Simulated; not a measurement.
Input and command of a calculation (plane waves; scalar-relativistic PAW potentials unless the input names others):

```yaml
crystal:
  lattice:
    - [-2.1896351072, 2.1895980065, 7.1807009754]
    - [2.1895980065, -2.1896351072, 7.1807009754]
    - [2.1896865484, 2.1896865484, -7.180712314]
  atoms:
    - { symbol: Cs, position: [0.3352150243, 0.3352150243, 0.0001612682] }
    - { symbol: Cs, position: [0.6647849757, 0.6647849757, -0.0001612682] }
    - { symbol: Hg, position: [0.0, 0.0, 0.0] }
    - { symbol: O, position: [0.1360609601, 0.1360609601, -0.0008052638] }
    - { symbol: O, position: [0.8639390399, 0.8639390399, 0.0008052638] }
basis:
  ecutwfc: 420
kpoints:
  mp_grid: { grid: [0, 10, 10] }
hamiltonian:
  xc: pbesol
scf:
  occupations: { method: gaussian, width: 0.05 }
  max_iter: 100
output:
  forces: true
  eigenvalues: true
  stress: true
```

```bash
dft run input.yaml --threads 2 --pin off --max-ram 5120MiB --backend cpu --events-out ev --progress --plain --runs-dir out
```

What is wrong with this input?

The program refuses it, because of a mesh with a zero (kpoints.mp_grid.grid: [10, 10, 10] → [0, 10, 10]). With the sound run's settings it is accepted.

Abridged log:
```
Error: invalid value for `kpoints.mp_grid.grid`: each dimension must be in 1..=255
```